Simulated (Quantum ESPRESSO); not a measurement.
## HgS in Quantum ESPRESSO: the effect of functional

Crystal: HgS.

```
Hg S
1.0
     0.00000    2.79076    2.79076
     2.79076    0.00000    2.79076
     2.79076    2.79076    0.00000
Hg S
1 1
Direct
  0.00000 0.00000 0.00000
  0.50000 0.50000 0.50000
```

Measurements of this composition are mostly on another form, of space group No. 152.

Alike in all runs:

| Item | Value |
| --- | --- |
| Program | Quantum ESPRESSO 7.5 |
| Task | band structure |
| Potentials or basis | SG15 PBE 1.2 |
| Cutoff | 898 eV |
| Density cutoff | 3592 eV |
| k mesh | 6 × 6 × 6 |
| Occupations | fermi-dirac, width 0.05 eV |
| Spin | no spin polarisation |

```csv
functional,pressure (GPa)
r2SCAN,-2.2
SCAN,?
revTPSS,-2.2
TPSS,-0.9
```

Task: What does the run with functional SCAN give?

Result: Pressure -2.8 GPa.

Caveats: the potentials were made for another functional, which shifts forces and pressure.

Timing: 4 timed runs behind this (inputs of 2 atoms) took 8 to 8.3 min of wall time each, on one thread of Arm Neoverse V1. For example: r2SCAN band structure, 8 min; revTPSS band structure, 8.3 min. This isn't a like-for-like benchmark. The hosts were shared with other jobs.
